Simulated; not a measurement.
Geometry optimisation: input, command and trajectory.

```yaml
crystal:
  lattice:
    - [-4.8896556235, 0.0, 3.2896394127]
    - [4.8896556235, 0.0, 3.2896394127]
    - [0.0, 4.8912024174, -3.2896394127]
  atoms:
    - { symbol: Sn, position: [0.25, 0.75, 0.5] }
    - { symbol: Pb, position: [0.75, 0.25, 0.5] }
    - { symbol: Sn, position: [1.0, 0.0, 0.0] }
    - { symbol: Sn, position: [0.5, 0.5, 0.0] }
    - { symbol: O, position: [9.11624e-05, 0.3069157685, 0.3070069309] }
    - { symbol: O, position: [0.5000911624, 0.8069157685, 0.3070069309] }
    - { symbol: O, position: [0.9430842315, 0.7499088376, 0.1929930691] }
    - { symbol: O, position: [0.4430842315, 0.2499088376, 0.1929930691] }
    - { symbol: O, position: [0.5569157685, 0.7500911624, 0.8070069309] }
    - { symbol: O, position: [0.0569157685, 0.2500911624, 0.8070069309] }
    - { symbol: O, position: [0.9999088376, 0.6930842315, 0.6929930691] }
    - { symbol: O, position: [0.4999088376, 0.1930842315, 0.6929930691] }
basis:
  ecutwfc: 420
kpoints:
  mp_grid: { grid: [8, 8, 8] }
hamiltonian:
  xc: pbe
scf:
  occupations: { method: gaussian, width: 0.1 }
output:
  forces: true
  stress: true
  eigenvalues: true
relax:
  adjacent_minimum: "off"
  f_tol: 0.015
  max_steps: 60
  cell: { stress_tol: 0.15 }
```

```bash
dft run input.yaml --threads 2 --pin off --max-ram 5120MiB --backend cpu --events-out ev --progress --plain --runs-dir out
```

These are results of DFT PBE, scalar-relativistic, plane waves, PAW, not measurements.

Of 6 frames 5 are shown, positions in Å and forces in eV/Å; the SCF threshold varies from step to step. Steps run on the plane waves of an earlier cell, with a Pulay correction in the pressure. The basis is chosen afresh for the last frame, the zero of the energies, and at times for earlier ones too; energy and pressure step there, also at an unchanged geometry.

```xyz
12
Lattice="-4.8897 0.0000 3.2896 4.8897 0.0000 3.2896 0.0000 4.8912 -3.2896" Properties=species:S:1:pos:R:3:forces:R:3 pbc="T T T" step=1 free_energy_over_end_meV_per_atom=21.52 pressure_GPa=-0.01
Sn    2.4448    2.4456    1.6448    0.0000    0.0000    0.0000
Pb   -2.4448    2.4456    1.6448    0.0000    0.0000    0.0000
Sn   -4.8897    0.0000    3.2896    0.0000    0.0000    0.0646
Sn    0.0000    0.0000    3.2896    0.0000    0.0000   -0.0646
O     1.5003    1.5016    0.0000   -0.5360   -0.5363    1.1326
O     1.5003    1.5016    3.2896   -0.5360   -0.5363   -1.1326
O    -0.9446    0.9440    4.9345    0.0764   -0.0758    0.0000
O    -0.9446    0.9440    1.6448    1.0263   -1.0266    0.0000
O     0.9446    3.9472    1.6448   -0.0764    0.0758    0.0000
O     0.9446    3.9472   -1.6448   -1.0263    1.0266    0.0000
O    -1.5003    3.3896    3.2896    0.5360    0.5363    1.1326
O    -1.5003    3.3896    0.0000    0.5360    0.5363   -1.1326
12
Lattice="-4.8889 -0.0041 3.2911 4.8889 0.0041 3.2911 0.0041 4.8894 -3.2911" Properties=species:S:1:pos:R:3:forces:R:3 pbc="T T T" step=2 free_energy_over_end_meV_per_atom=1.19 pressure_GPa=-0.25
Sn    2.4465    2.4467    1.6456    0.0000    0.0000    0.0000
Pb   -2.4424    2.4426    1.6456    0.0000    0.0000    0.0000
Sn   -4.8889   -0.0041    3.2781    0.0000    0.0000    0.1869
Sn    0.0000    0.0000    3.3042    0.0000    0.0000   -0.1869
O     1.4799    1.4809    0.0623    0.0438    0.0435    0.0408
O     1.4799    1.4809    3.2289    0.0438    0.0435   -0.0408
O    -0.9439    0.9433    4.9367    0.1347   -0.1344    0.0000
O    -0.8981    0.8973    1.6456   -0.2646    0.2649    0.0000
O     0.9479    3.9461    1.6456   -0.1347    0.1344    0.0000
O     0.9022    3.9920   -1.6456    0.2646   -0.2649    0.0000
O    -1.4759    3.4085    3.3534   -0.0438   -0.0435    0.0408
O    -1.4759    3.4085   -0.0623   -0.0438   -0.0435   -0.0408
12
Lattice="-4.8879 0.0080 3.2892 4.8879 -0.0080 3.2892 -0.0080 4.8883 -3.2892" Properties=species:S:1:pos:R:3:forces:R:3 pbc="T T T" step=3 free_energy_over_end_meV_per_atom=0.02 pressure_GPa=-0.07
Sn    2.4399    2.4401    1.6446    0.0000    0.0000    0.0000
Pb   -2.4480    2.4482    1.6446    0.0000    0.0000    0.0000
Sn   -4.8879    0.0080    3.2890    0.0000    0.0000   -0.1554
Sn    0.0000    0.0000    3.2895    0.0000    0.0000    0.1554
O     1.4774    1.4783    0.0673    0.0148    0.0145    0.0095
O     1.4774    1.4783    3.2219    0.0148    0.0145   -0.0095
O    -0.9380    0.9375    4.9338    0.0156   -0.0153    0.0000
O    -0.9123    0.9116    1.6446   -0.0434    0.0437    0.0000
O     0.9300    3.9508    1.6446   -0.0156    0.0153    0.0000
O     0.9043    3.9767   -1.6446    0.0434   -0.0437    0.0000
O    -1.4855    3.4100    3.3566   -0.0148   -0.0145    0.0095
O    -1.4855    3.4100   -0.0673   -0.0148   -0.0145   -0.0095
12
Lattice="-4.8871 0.0092 3.2888 4.8871 -0.0092 3.2888 -0.0092 4.8875 -3.2888" Properties=species:S:1:pos:R:3:forces:R:3 pbc="T T T" step=4 free_energy_over_end_meV_per_atom=-0.07 pressure_GPa=0.00
Sn    2.4389    2.4392    1.6444    0.0000    0.0000    0.0000
Pb   -2.4481    2.4484    1.6444    0.0000    0.0000    0.0000
Sn   -4.8871    0.0092    3.2855    0.0000    0.0000   -0.0420
Sn    0.0000    0.0000    3.2921    0.0000    0.0000    0.0420
O     1.4774    1.4782    0.0674   -0.0004   -0.0007    0.0101
O     1.4774    1.4782    3.2213   -0.0004   -0.0007   -0.0101
O    -0.9382    0.9378    4.9331    0.0144   -0.0141    0.0000
O    -0.9133    0.9127    1.6444   -0.0122    0.0124    0.0000
O     0.9291    3.9498    1.6444   -0.0144    0.0141    0.0000
O     0.9041    3.9749   -1.6444    0.0122   -0.0124    0.0000
O    -1.4866    3.4093    3.3562    0.0004    0.0007    0.0101
O    -1.4866    3.4093   -0.0674    0.0004    0.0007   -0.0101
12
Lattice="-4.8867 0.0087 3.2893 4.8867 -0.0087 3.2893 -0.0087 4.8871 -3.2893" Properties=species:S:1:pos:R:3:forces:R:3 pbc="T T T" step=6 free_energy_over_end_meV_per_atom=0.00 pressure_GPa=-0.01
Sn    2.4390    2.4392    1.6446    0.0000    0.0000    0.0000
Pb   -2.4477    2.4479    1.6446    0.0000    0.0000    0.0000
Sn   -4.8867    0.0087    3.2849    0.0000    0.0000    0.0001
Sn    0.0000    0.0000    3.2936    0.0000    0.0000   -0.0001
O     1.4775    1.4782    0.0684   -0.0018   -0.0020    0.0006
O     1.4775    1.4782    3.2209   -0.0018   -0.0020   -0.0006
O    -0.9372    0.9368    4.9339   -0.0024    0.0026    0.0000
O    -0.9135    0.9129    1.6446   -0.0016    0.0018    0.0000
O     0.9285    3.9503    1.6446    0.0024   -0.0026    0.0000
O     0.9048    3.9742   -1.6446    0.0016   -0.0018    0.0000
O    -1.4862    3.4089    3.3577    0.0018    0.0020    0.0006
O    -1.4862    3.4089   -0.0684    0.0018    0.0020   -0.0006
```

Time: 4.2 min on 2 threads of Arm Neoverse V2, on a shared host, peak memory 1.2 GiB.

Spin–orbit coupling is left out, which can shift energies with elements as heavy as these.